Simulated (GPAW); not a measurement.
# KTaO3 (Pm-3m) in GPAW: further runs, part 2 of 2

GPAW 26.7.0.

## 3. Relaxation of cell and atoms, PBEsol+D3(BJ)

File run.py:

```python
from ase import Atoms
from ase.calculators.mixing import SumCalculator
from ase.filters import FrechetCellFilter
from ase.io import write
from ase.optimize import BFGS
from dftd3.ase import DFTD3
from gpaw import GPAW, PW, setup_paths

setup_paths.insert(0, '.')

atoms = Atoms(['Ta', 'K', 'O', 'O', 'O'],
              cell=[[3.9883, 0.0, 0.0],
                    [0.0, 3.9883, 0.0],
                    [0.0, 0.0, 3.9883]],
              scaled_positions=[[0.0, 0.0, 0.0],
                                [0.5, 0.5, 0.5],
                                [0.0, 0.0, 0.5],
                                [0.0, 0.5, 0.0],
                                [0.5, 0.0, 0.0]],
              pbc=True)

calc = GPAW(mode=PW(800),
            xc='PBEsol',
            kpts={'size': (7, 7, 7), 'gamma': True},
            occupations={'name': 'fermi-dirac', 'width': 0.05},
            nbands=36,
            convergence={'density': 1e-05, 'forces': 0.0001},
            maxiter=150,
            txt='gpaw.txt')
atoms.calc = SumCalculator([calc, DFTD3(method='pbesol', damping='d3bj')])
opt = BFGS(FrechetCellFilter(atoms), trajectory='relax.traj', logfile='-')
done = opt.run(fmax=0.02, steps=60)
calc.write('gs.gpw')
write('result.traj', atoms)
print('Converged:', done)
print('Cell:', atoms.cell.cellpar().round(4))
print('Volume:', round(atoms.get_volume(), 4))
print(atoms.get_scaled_positions().round(5))
```

Potentials or basis: PAW data sets generated in the run's folder for this functional, pw.

Launch:

```
$ gpaw-setup -f PBEsol K O Ta
$ OMP_NUM_THREADS=1 python run.py
```

gpaw.txt:

```text
__  _  _
 | _ |_)|_||  |
 |__||  | ||/\| - 26.7.0

Input parameters:
  mode=PW(ecut=800.0),
  convergence={'density': 1e-05, 'forces': 0.0001},
  kpts=MonkhorstPack(size=(7, 7, 7), gamma=True),
  maxiter=150,
  nbands=36,
  occupations=Occupations(name='fermi-dirac', width=0.05),
  xc=XC(name='PBEsol')

Diagonalizing LCAO Hamiltonian
Converting LCAO to pw mode
   .---------.
  /|         |
 * |         |
 | |         |
 | |   K     |
 O .---------.
 |O         /
 Ta---O----*

Atoms  # Å, Bohr magnetons
|   | symbol |        x |        y |        z |    initial magnetic moments |
|---|--------|----------|----------|----------|-----------------------------|
| 0 |     Ta | 0.000000 | 0.000000 | 0.000000 | ( 0.0000,  0.0000,  0.0000) |
| 1 |      K | 1.994150 | 1.994150 | 1.994150 | ( 0.0000,  0.0000,  0.0000) |
| 2 |      O | 0.000000 | 0.000000 | 1.994150 | ( 0.0000,  0.0000,  0.0000) |
| 3 |      O | 0.000000 | 1.994150 | 0.000000 | ( 0.0000,  0.0000,  0.0000) |
| 4 |      O | 1.994150 | 0.000000 | 0.000000 | ( 0.0000,  0.0000,  0.0000) |

Unit cell  # Å
| periodic |        x |        y |        z |  lengths |    angles |
|----------|----------|----------|----------|----------|-----------|
|      yes | 3.988300 | 0.000000 | 0.000000 | 3.988300 | 90.000000 |
|      yes | 0.000000 | 3.988300 | 0.000000 | 3.988300 | 90.000000 |
|      yes | 0.000000 | 0.000000 | 3.988300 | 3.988300 | 90.000000 |

Number of symmetries: 48
Symmetry operations  # r_c * U_cc + t_c -> r_c
|    | kind |            matrix            |
|----|------|------------------------------|
|  0 |  E   |  1, 0, 0,  0, 1, 0,  0, 0, 1 |
|  1 |  σ   |  1, 0, 0,  0, 1, 0,  0, 0,-1 |
|  2 |  σ   |  1, 0, 0,  0, 0, 1,  0, 1, 0 |
|  3 |  C4  |  1, 0, 0,  0, 0, 1,  0,-1, 0 |
|  4 |  C4  |  1, 0, 0,  0, 0,-1,  0, 1, 0 |
|  5 |  σ   |  1, 0, 0,  0, 0,-1,  0,-1, 0 |
|  6 |  σ   |  1, 0, 0,  0,-1, 0,  0, 0, 1 |
|  7 |  C2  |  1, 0, 0,  0,-1, 0,  0, 0,-1 |
|  8 |  σ   |  0, 1, 0,  1, 0, 0,  0, 0, 1 |
|  9 |  C2  |  0, 1, 0,  1, 0, 0,  0, 0,-1 |
| 10 |  C3  |  0, 1, 0,  0, 0, 1,  1, 0, 0 |
| 11 |  S6  |  0, 1, 0,  0, 0, 1, -1, 0, 0 |
| 12 |  S6  |  0, 1, 0,  0, 0,-1,  1, 0, 0 |
| 13 |  C3  |  0, 1, 0,  0, 0,-1, -1, 0, 0 |
[... 256 lines left out ...]
Stress tensor  # eV/Ang^3
|        x |        y |        z |
|----------|----------|----------|
| 0.000468 | 0.000000 | 0.000000 |
| 0.000000 | 0.000468 | 0.000000 |
| 0.000000 | 0.000000 | 0.000468 |

Forces  # eV/Ang
|        x |        y |       z |
|----------|----------|---------|
|  0.00000 | -0.00000 | 0.00000 |  # Ta   0
|  0.00000 |  0.00000 | 0.00000 |  # K    1
|  0.00000 |  0.00000 | 0.00000 |  # O    2
|  0.00000 | -0.00000 | 0.00000 |  # O    3
| -0.00000 |  0.00000 | 0.00000 |  # O    4

Interpolating wave functions to new cell

              K
       O
         O
       Ta   O

Atoms  # Å, Bohr magnetons
|   | symbol |         x |         y |        z |    initial magnetic moments |
|---|--------|-----------|-----------|----------|-----------------------------|
| 0 |     Ta |  0.000000 | -0.000000 | 0.000000 | ( 0.0000,  0.0000,  0.0000) |
| 1 |      K |  1.992767 |  1.992767 | 1.992767 | ( 0.0000,  0.0000,  0.0000) |
| 2 |      O | -0.000000 |  0.000000 | 1.992767 | ( 0.0000,  0.0000,  0.0000) |
| 3 |      O | -0.000000 |  1.992767 | 0.000000 | ( 0.0000,  0.0000,  0.0000) |
| 4 |      O |  1.992767 | -0.000000 | 0.000000 | ( 0.0000,  0.0000,  0.0000) |

Unit cell  # Å
| periodic |         x |         y |         z |  lengths |    angles |
|----------|-----------|-----------|-----------|----------|-----------|
|      yes |  3.985534 | -0.000000 | -0.000000 | 3.985534 | 90.000000 |
|      yes | -0.000000 |  3.985534 |  0.000000 | 3.985534 | 90.000000 |
|      yes | -0.000000 |  0.000000 |  3.985534 | 3.985534 | 90.000000 |

Number of symmetries: 48
Symmetry operations  # r_c * U_cc + t_c -> r_c
|    | kind |            matrix            |
|----|------|------------------------------|
|  0 |  E   |  1, 0, 0,  0, 1, 0,  0, 0, 1 |
|  1 |  σ   |  1, 0, 0,  0, 1, 0,  0, 0,-1 |
|  2 |  σ   |  1, 0, 0,  0, 0, 1,  0, 1, 0 |
|  3 |  C4  |  1, 0, 0,  0, 0, 1,  0,-1, 0 |
|  4 |  C4  |  1, 0, 0,  0, 0,-1,  0, 1, 0 |
|  5 |  σ   |  1, 0, 0,  0, 0,-1,  0,-1, 0 |
|  6 |  σ   |  1, 0, 0,  0,-1, 0,  0, 0, 1 |
|  7 |  C2  |  1, 0, 0,  0,-1, 0,  0, 0,-1 |
|  8 |  σ   |  0, 1, 0,  1, 0, 0,  0, 0, 1 |
|  9 |  C2  |  0, 1, 0,  1, 0, 0,  0, 0,-1 |
| 10 |  C3  |  0, 1, 0,  0, 0, 1,  1, 0, 0 |
| 11 |  S6  |  0, 1, 0,  0, 0, 1, -1, 0, 0 |
| 12 |  S6  |  0, 1, 0,  0, 0,-1,  1, 0, 0 |
| 13 |  C3  |  0, 1, 0,  0, 0,-1, -1, 0, 0 |
[... 246 lines left out ...]
Gap: 2.151 eV
Transition (v -> c):
  (s=0, k=19, n=19, [0.43, 0.43, 0.43]) -> (s=0, k=0, n=20, [0.00, 0.00, 0.00])
Direct/indirect transitions are different
Direct gap: 2.724 eV
Transition at: (s=0, k=0, n=19, [0.00, 0.00, 0.00])

Stress tensor  # eV/Ang^3
|         x |         y |         z |
|-----------|-----------|-----------|
| -0.002171 |  0.000000 |  0.000000 |
|  0.000000 | -0.002171 |  0.000000 |
|  0.000000 |  0.000000 | -0.002171 |

Forces  # eV/Ang
|        x |        y |        z |
|----------|----------|----------|
| -0.00000 |  0.00000 |  0.00000 |  # Ta   0
|  0.00000 | -0.00000 |  0.00000 |  # K    1
|  0.00000 |  0.00000 |  0.00000 |  # O    2
| -0.00000 |  0.00000 |  0.00000 |  # O    3
|  0.00000 | -0.00000 | -0.00000 |  # O    4

Interpolating wave functions to new cell

              K
       O
         O
       Ta   O

Atoms  # Å, Bohr magnetons
|   | symbol |         x |         y |         z |    initial magnetic moments |
|---|--------|-----------|-----------|-----------|-----------------------------|
| 0 |     Ta |  0.000000 | -0.000000 |  0.000000 | ( 0.0000,  0.0000,  0.0000) |
| 1 |      K |  1.983991 |  1.983991 |  1.983991 | ( 0.0000,  0.0000,  0.0000) |
| 2 |      O | -0.000000 |  0.000000 |  1.983991 | ( 0.0000,  0.0000,  0.0000) |
| 3 |      O |  0.000000 |  1.983991 |  0.000000 | ( 0.0000,  0.0000,  0.0000) |
| 4 |      O |  1.983991 |  0.000000 | -0.000000 | ( 0.0000,  0.0000,  0.0000) |

Unit cell  # Å
| periodic |         x |        y |         z |  lengths |    angles |
|----------|-----------|----------|-----------|----------|-----------|
|      yes |  3.967982 | 0.000000 | -0.000000 | 3.967982 | 90.000000 |
|      yes |  0.000000 | 3.967982 |  0.000000 | 3.967982 | 90.000000 |
|      yes | -0.000000 | 0.000000 |  3.967982 | 3.967982 | 90.000000 |

Number of symmetries: 48
Symmetry operations  # r_c * U_cc + t_c -> r_c
|    | kind |            matrix            |
|----|------|------------------------------|
|  0 |  E   |  1, 0, 0,  0, 1, 0,  0, 0, 1 |
|  1 |  σ   |  1, 0, 0,  0, 1, 0,  0, 0,-1 |
|  2 |  σ   |  1, 0, 0,  0, 0, 1,  0, 1, 0 |
|  3 |  C4  |  1, 0, 0,  0, 0, 1,  0,-1, 0 |
|  4 |  C4  |  1, 0, 0,  0, 0,-1,  0, 1, 0 |
|  5 |  σ   |  1, 0, 0,  0, 0,-1,  0,-1, 0 |
|  6 |  σ   |  1, 0, 0,  0,-1, 0,  0, 0, 1 |
|  7 |  C2  |  1, 0, 0,  0,-1, 0,  0, 0,-1 |
|  8 |  σ   |  0, 1, 0,  1, 0, 0,  0, 0, 1 |
|  9 |  C2  |  0, 1, 0,  1, 0, 0,  0, 0,-1 |
| 10 |  C3  |  0, 1, 0,  0, 0, 1,  1, 0, 0 |
| 11 |  S6  |  0, 1, 0,  0, 0, 1, -1, 0, 0 |
| 12 |  S6  |  0, 1, 0,  0, 0,-1,  1, 0, 0 |
| 13 |  C3  |  0, 1, 0,  0, 0,-1, -1, 0, 0 |
[... 247 lines left out ...]
Gap: 2.179 eV
Transition (v -> c):
  (s=0, k=19, n=19, [0.43, 0.43, 0.43]) -> (s=0, k=0, n=20, [0.00, 0.00, 0.00])
Direct/indirect transitions are different
Direct gap: 2.744 eV
Transition at: (s=0, k=0, n=19, [0.00, 0.00, 0.00])

Stress tensor  # eV/Ang^3
|         x |         y |         z |
|-----------|-----------|-----------|
| -0.019523 |  0.000000 |  0.000000 |
|  0.000000 | -0.019523 |  0.000000 |
|  0.000000 |  0.000000 | -0.019523 |

Forces  # eV/Ang
|        x |        y |        z |
|----------|----------|----------|
| -0.00000 | -0.00000 | -0.00000 |  # Ta   0
|  0.00000 |  0.00000 | -0.00000 |  # K    1
|  0.00000 |  0.00000 | -0.00000 |  # O    2
| -0.00000 |  0.00000 | -0.00000 |  # O    3
|  0.00000 |  0.00000 |  0.00000 |  # O    4

# Writing to gs.gpw (mode='')
```

Wall time 2.3 min (1 thread of Arm Neoverse V1, shared host); peak memory 0.28 GiB.

What came out:

```
Free energy                            : -42.9792 eV
Relaxed volume                         : 12.50 Å³/atom
Relaxed cell                           : a = 3.968 Å, b = 3.968 Å, c = 3.968 Å, α = 90.00°, β = 90.00°, γ = 90.00°
Space group after relaxing (to 0.05 Å) : Pm-3m (No. 221)
Energy gained by relaxing              : 1.7 meV/atom
Ionic steps                            : 3
Pressure after relaxing                : 0.0 GPa
Band gap on the k mesh                 : 2.18 eV, indirect (least direct gap 2.74 eV)
Dispersion energy per atom             : -0.233 eV
```

Step by step:
| step | energy change (eV) | largest force (eV/Å) | pressure (GPa) | volume (Å³) |
| --- | --- | --- | --- | --- |
| 1 | 0.0000 | 0.0000 | -3.07 | 63.44 |
| 2 | -0.0023 | 0.0000 | -2.65 | 63.31 |
| 3 | -0.0084 | 0.0000 | 0.05 | 62.48 |

Final structure:
```yaml
crystal:
  lattice:
    - [3.96798, 0.00000, 0.00000]
    - [0.00000, 3.96798, 0.00000]
    - [0.00000, 0.00000, 3.96798]
  atoms:
    - { symbol: Ta, position: [0.00000, 0.00000, 0.00000] }
    - { symbol: K, position: [0.50000, 0.50000, 0.50000] }
    - { symbol: O, position: [0.00000, 0.00000, 0.50000] }
    - { symbol: O, position: [0.00000, 0.50000, 0.00000] }
    - { symbol: O, position: [0.50000, 0.00000, 0.00000] }
```

Levels at points of the mesh, in eV from the valence-band top:
```tsv
k point	band 17	band 18	band 19	band 20	band 21	band 22	band 23	band 24
(0.00, 0.00, 0.00)	-1.04	-0.57	-0.57	-0.57	2.18	2.18	2.18	6.65
```

Caveat: the real-space grid changes only in steps as the cell moves; spin-orbit coupling is left out, which moves the levels of the heavy elements; an odd mesh through Γ misses points on the zone boundary, where band edges often lie.

## 4. Relaxation of cell and atoms, PBEsol+D3(BJ)+ATM

Changes to run.py since step 3:

```diff
@@ -29,3 +29,3 @@
             txt='gpaw.txt')
-atoms.calc = SumCalculator([calc, DFTD3(method='pbesol', damping='d3bj')])
+atoms.calc = SumCalculator([calc, DFTD3(damping='d3bj', params_tweaks=dict(method='pbesol', atm=True))])
 opt = BFGS(FrechetCellFilter(atoms), trajectory='relax.traj', logfile='-')
```

Potentials or basis: PAW data sets generated in the run's folder for this functional, pw.

Launch:

```
$ gpaw-setup -f PBEsol K O Ta
$ OMP_NUM_THREADS=1 python run.py
```

gpaw.txt:

```text
__  _  _
 | _ |_)|_||  |
 |__||  | ||/\| - 26.7.0

Input parameters:
  mode=PW(ecut=800.0),
  convergence={'density': 1e-05, 'forces': 0.0001},
  kpts=MonkhorstPack(size=(7, 7, 7), gamma=True),
  maxiter=150,
  nbands=36,
  occupations=Occupations(name='fermi-dirac', width=0.05),
  xc=XC(name='PBEsol')

Diagonalizing LCAO Hamiltonian
Converting LCAO to pw mode
   .---------.
  /|         |
 * |         |
 | |         |
 | |   K     |
 O .---------.
 |O         /
 Ta---O----*

Atoms  # Å, Bohr magnetons
|   | symbol |        x |        y |        z |    initial magnetic moments |
|---|--------|----------|----------|----------|-----------------------------|
| 0 |     Ta | 0.000000 | 0.000000 | 0.000000 | ( 0.0000,  0.0000,  0.0000) |
| 1 |      K | 1.994150 | 1.994150 | 1.994150 | ( 0.0000,  0.0000,  0.0000) |
| 2 |      O | 0.000000 | 0.000000 | 1.994150 | ( 0.0000,  0.0000,  0.0000) |
| 3 |      O | 0.000000 | 1.994150 | 0.000000 | ( 0.0000,  0.0000,  0.0000) |
| 4 |      O | 1.994150 | 0.000000 | 0.000000 | ( 0.0000,  0.0000,  0.0000) |

Unit cell  # Å
| periodic |        x |        y |        z |  lengths |    angles |
|----------|----------|----------|----------|----------|-----------|
|      yes | 3.988300 | 0.000000 | 0.000000 | 3.988300 | 90.000000 |
|      yes | 0.000000 | 3.988300 | 0.000000 | 3.988300 | 90.000000 |
|      yes | 0.000000 | 0.000000 | 3.988300 | 3.988300 | 90.000000 |

Number of symmetries: 48
[... 598 lines left out ...]

Interpolating wave functions to new cell

              K
       O
         O
       Ta   O

Atoms  # Å, Bohr magnetons
|   | symbol |         x |        y |         z |    initial magnetic moments |
|---|--------|-----------|----------|-----------|-----------------------------|
| 0 |     Ta |  0.000000 | 0.000000 | -0.000000 | ( 0.0000,  0.0000,  0.0000) |
| 1 |      K |  1.985413 | 1.985413 |  1.985413 | ( 0.0000,  0.0000,  0.0000) |
| 2 |      O |  0.000000 | 0.000000 |  1.985413 | ( 0.0000,  0.0000,  0.0000) |
| 3 |      O | -0.000000 | 1.985413 |  0.000000 | ( 0.0000,  0.0000,  0.0000) |
| 4 |      O |  1.985413 | 0.000000 |  0.000000 | ( 0.0000,  0.0000,  0.0000) |

Unit cell  # Å
| periodic |         x |        y |        z |  lengths |    angles |
|----------|-----------|----------|----------|----------|-----------|
|      yes |  3.970826 | 0.000000 | 0.000000 | 3.970826 | 90.000000 |
|      yes | -0.000000 | 3.970826 | 0.000000 | 3.970826 | 90.000000 |
|      yes | -0.000000 | 0.000000 | 3.970826 | 3.970826 | 90.000000 |

Number of symmetries: 48
Symmetry operations  # r_c * U_cc + t_c -> r_c
|    | kind |            matrix            |
|----|------|------------------------------|
|  0 |  E   |  1, 0, 0,  0, 1, 0,  0, 0, 1 |
|  1 |  σ   |  1, 0, 0,  0, 1, 0,  0, 0,-1 |
|  2 |  σ   |  1, 0, 0,  0, 0, 1,  0, 1, 0 |
|  3 |  C4  |  1, 0, 0,  0, 0, 1,  0,-1, 0 |
|  4 |  C4  |  1, 0, 0,  0, 0,-1,  0, 1, 0 |
|  5 |  σ   |  1, 0, 0,  0, 0,-1,  0,-1, 0 |
|  6 |  σ   |  1, 0, 0,  0,-1, 0,  0, 0, 1 |
|  7 |  C2  |  1, 0, 0,  0,-1, 0,  0, 0,-1 |
|  8 |  σ   |  0, 1, 0,  1, 0, 0,  0, 0, 1 |
[... 252 lines left out ...]
Gap: 2.175 eV
Transition (v -> c):
  (s=0, k=19, n=19, [0.43, 0.43, 0.43]) -> (s=0, k=0, n=20, [0.00, 0.00, 0.00])
Direct/indirect transitions are different
Direct gap: 2.741 eV
Transition at: (s=0, k=0, n=19, [0.00, 0.00, 0.00])

Stress tensor  # eV/Ang^3
|         x |         y |         z |
|-----------|-----------|-----------|
| -0.016645 |  0.000000 |  0.000000 |
|  0.000000 | -0.016645 |  0.000000 |
|  0.000000 |  0.000000 | -0.016645 |

Forces  # eV/Ang
|       x |        y |        z |
|---------|----------|----------|
| 0.00000 |  0.00000 | -0.00000 |  # Ta   0
| 0.00000 |  0.00000 | -0.00000 |  # K    1
| 0.00000 | -0.00000 | -0.00000 |  # O    2
| 0.00000 | -0.00000 | -0.00000 |  # O    3
| 0.00000 |  0.00000 | -0.00000 |  # O    4

# Writing to gs.gpw (mode='')
```

stdout:

```text
Step          Energy          fmax
BFGS:    0      -42.886865        0.209403
BFGS:    1      -42.888531        0.180870
BFGS:    2      -42.893086        0.002960
Converged: True
Cell: [ 3.9708  3.9708  3.9708 90.     90.     90.    ]
Volume: 62.6098
[[0.  0.  0. ]
 [0.5 0.5 0.5]
 [0.  0.  0.5]
 [0.  0.5 0. ]
 [0.5 0.  0. ]]
```

Wall time 2.5 min (1 thread of Arm Neoverse V1, shared host); peak memory 0.31 GiB.

Results:

```yaml
Free_energy: -42.8931 eV
Relaxed_volume: 12.52 Å³/atom
Relaxed_cell: a = 3.971 Å, b = 3.971 Å, c = 3.971 Å, α = 90.00°, β = 90.00°, γ = 90.00°
Space_group_after_relaxing_to_0.05_Å: Pm-3m (No. 221)
Energy_gained_by_relaxing: 1.2 meV/atom
Ionic_steps: 3
Pressure_after_relaxing: 0.0 GPa
Band_gap_on_the_k_mesh: 2.17 eV, indirect (least direct gap 2.74 eV)
Dispersion_energy_per_atom: -0.215 eV
```

The path:
```tsv
step	energy change (eV)	largest force (eV/Å)	pressure (GPa)	volume (Å³)
1	0.0000	0.0000	-2.64	63.44
2	-0.0017	0.0000	-2.29	63.33
3	-0.0062	0.0000	0.04	62.61
```

Final structure:
```
CELL_PARAMETERS angstrom
3.97083 0.00000 0.00000
0.00000 3.97083 0.00000
0.00000 0.00000 3.97083
ATOMIC_POSITIONS crystal
Ta 0.00000 0.00000 0.00000
K 0.50000 0.50000 0.50000
O 0.00000 0.00000 0.50000
O 0.00000 0.50000 0.00000
O 0.50000 0.00000 0.00000
```

Levels at points of the mesh, in eV from the valence-band top:
```csv
k point,band 18,band 19,band 20,band 21,band 22,band 23
"(0.00, 0.00, 0.00)",-0.57,-0.57,-0.57,2.17,2.17,2.17
```

Caveat: the real-space grid changes only in steps as the cell moves; spin-orbit coupling is left out, which moves the levels of the heavy elements; an odd mesh through Γ misses points on the zone boundary, where band edges often lie.

## 5. Relaxation of cell and atoms, PBEsol+D4

Changes to run.py since step 4:

```diff
@@ -5,3 +5,3 @@
 from ase.optimize import BFGS
-from dftd3.ase import DFTD3
+from dftd4.ase import DFTD4
 from gpaw import GPAW, PW, setup_paths
@@ -29,3 +29,3 @@
             txt='gpaw.txt')
-atoms.calc = SumCalculator([calc, DFTD3(damping='d3bj', params_tweaks=dict(method='pbesol', atm=True))])
+atoms.calc = SumCalculator([calc, DFTD4(method='pbesol')])
 opt = BFGS(FrechetCellFilter(atoms), trajectory='relax.traj', logfile='-')
```

Launch:

```
$ gpaw-setup -f PBEsol K O Ta
$ OMP_NUM_THREADS=1 python run.py
```

It took 2.2 min on 1 thread of Arm Neoverse V1, shared host; peak memory 0.27 GiB.

Results (log left out):

- Free energy: -42.2811 eV
- Relaxed volume: 12.61 Å³/atom
- Relaxed cell: a = 3.980 Å, b = 3.980 Å, c = 3.980 Å, α = 90.00°, β = 90.00°, γ = 90.00°
- Space group after relaxing (to 0.05 Å): Pm-3m (No. 221)
- Energy gained by relaxing: 0.2 meV/atom
- Ionic steps: 3
- Pressure after relaxing: 0.0 GPa
- Band gap on the k mesh: 2.16 eV, indirect (least direct gap 2.73 eV)
- Dispersion energy per atom: -0.092 eV

Step by step:
```tsv
step	energy change (eV)	largest force (eV/Å)	pressure (GPa)	volume (Å³)
1	0.0000	0.0000	-1.26	63.44
2	-0.0004	0.0000	-1.09	63.39
3	-0.0012	0.0000	0.01	63.04
```

Final structure:
```yaml
crystal:
  lattice:
    - [3.97997, 0.00000, 0.00000]
    - [0.00000, 3.97997, 0.00000]
    - [0.00000, 0.00000, 3.97997]
  atoms:
    - { symbol: Ta, position: [0.00000, 0.00000, 0.00000] }
    - { symbol: K, position: [0.50000, 0.50000, 0.50000] }
    - { symbol: O, position: [0.00000, 0.00000, 0.50000] }
    - { symbol: O, position: [0.00000, 0.50000, 0.00000] }
    - { symbol: O, position: [0.50000, 0.00000, 0.00000] }
```

Levels at points of the mesh, in eV from the valence-band top:
```csv
k point,band 18,band 19,band 20,band 21,band 22,band 23
"(0.00, 0.00, 0.00)",-0.57,-0.57,-0.57,2.16,2.16,2.16
```

Caveat: the real-space grid changes only in steps as the cell moves; spin-orbit coupling is left out, which moves the levels of the heavy elements; an odd mesh through Γ misses points on the zone boundary, where band edges often lie.

## 6. The runs side by side

| level | gap on the mesh (eV) | pressure (GPa) | relaxed volume (Å³/atom) |
| --- | --- | --- | --- |
| PBEsol+D3 | 2.16 | 0.0 | 12.59 |
| PBEsol+D3(BJ) | 2.18 | 0.0 | 12.50 |
| PBEsol+D3(BJ)+ATM | 2.17 | 0.0 | 12.52 |
| PBEsol+D4 | 2.16 | 0.0 | 12.61 |

Alike in all rows: task relaxation of cell and atoms; potentials or basis PAW data sets generated in the run's folder for this functional, pw; no spin polarisation; cell relaxed; k mesh 7 × 7 × 7; cutoff (eV) 800; smearing fermi-dirac 0.05 eV.

Caveats: the real-space grid changes only in steps as the cell moves; spin-orbit coupling is left out, which moves the levels of the heavy elements; an odd mesh through Γ misses points on the zone boundary, where band edges often lie.

Absolute energies hang on the potentials; compare differences alone.
